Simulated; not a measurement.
**Be2B: under pressure**

The task here is to estimate one member of a computed series from the others.

Program: an electronic-structure code. Level of theory: DFT PBE, scalar-relativistic, plane waves, PAW. These are calculated values, not measurements.

2 further runs of the same task are left out: 2 set aside as unsound or not needed.

### The structure to begin with

Symmetry: Fm-3m, No. 225, cubic system. The conventional cell has a = 4.569 Å, b = 4.569 Å, c = 4.569 Å, α = 90.00°, β = 90.00°, γ = 90.00°. Around Be (site symmetry -43m) lie 4 B at 1.98 Å. Around B (site symmetry m-3m) lie 8 Be at 1.98 Å.

As a file:

```xyz
3
Lattice="0.0000 2.2845 2.2845 2.2845 0.0000 2.2845 2.2845 2.2845 0.0000" Properties=species:S:1:pos:R:3 pbc="T T T"
Be    1.1423    1.1423    1.1423
Be    3.4268    3.4268    3.4268
B     0.0000    0.0000    0.0000
```

It is the result of an earlier relaxation at this level (volume 7.95 Å³/atom; gap on the mesh: none (metal)).

The first run:

input.yaml reads:

```yaml
crystal:
  lattice:
    - [0.0, 2.2992045654, 2.2992045654]
    - [2.2992045654, 0.0, 2.2992045654]
    - [2.2992045654, 2.2992045654, 0.0]
  atoms:
    - { symbol: Be, position: [0.25, 0.25, 0.25] }
    - { symbol: Be, position: [0.75, 0.75, 0.75] }
    - { symbol: B, position: [0.0, 0.0, 0.0] }
basis:
  ecutwfc: 420
kpoints:
  mp_grid: { grid: [16, 16, 16] }
hamiltonian:
  xc: pbe
scf:
  occupations: { method: gaussian, width: 0.1 }
output:
  forces: true
  stress: true
  eigenvalues: true
relax:
  adjacent_minimum: "off"
  f_tol: 0.008
  max_steps: 50
  cell: { stress_tol: 0.08, p_target: -2.0 }
```

Run with:

```
$ dft run input.yaml --threads 1 --pin off --max-ram 1331MiB --backend cpu --events-out ev --progress --plain --runs-dir out
```

Steps of the session up to this table: -2 GPa; Relaxing at 2 GPa; Target pressure 5 GPa; Target pressure 10 GPa; 20 GPa; Relaxing at 40 GPa.

One table of the session follows, with a row left open; its other results are not shown here.

It belongs to the step «Volume, cell and gap against pressure». Lengths are those of the vectors of the cell that was run:

```
P (GPa)  V (Å³/atom)  a (Å)  b (Å)  c (Å)  ΔH (eV/atom)
     -2         8.06  3.246  3.246  3.246        -0.100
      0         7.95  3.231  3.231  3.231         0.000
      2         7.84  3.216  3.216  3.216         0.099
      5         7.69  3.196  3.196  3.196         0.244
     10         7.47  3.165  3.165  3.165         0.481
     20            ?      ?      ?      ?             ?
     40         6.53  3.026  3.026  3.026         1.783
```

Q: Estimate the row for P (GPa) = 20 from the others.

Worked estimate for «V (Å³/atom)». A straight line through the neighbours (10, 7.47) and (40, 6.53) gives 7.47 + (6.53 − 7.47) × (20 − 10) / (40 − 10) = 7.16; a parabola fitted to 3 rows on both sides gives 7.08.

As computed: V (Å³/atom): 7.10; a (Å): 3.111; b (Å): 3.111; c (Å): 3.111; ΔH (eV/atom): 0.935. In «V (Å³/atom)» the line misses by +0.06 and the parabola by -0.02.

ΔH is E + PV over the energy at zero pressure; a, b and c are the vectors of the computed cell. 

Limits of these values: Other structures may take over in this range; these runs cannot find them.

Time and hardware: 6 of the runs behind this (inputs of 3 atoms) needed 2 to 3.8 s of wall time each (median 3.4 s), on one thread (processor not recorded). The program was a development build.
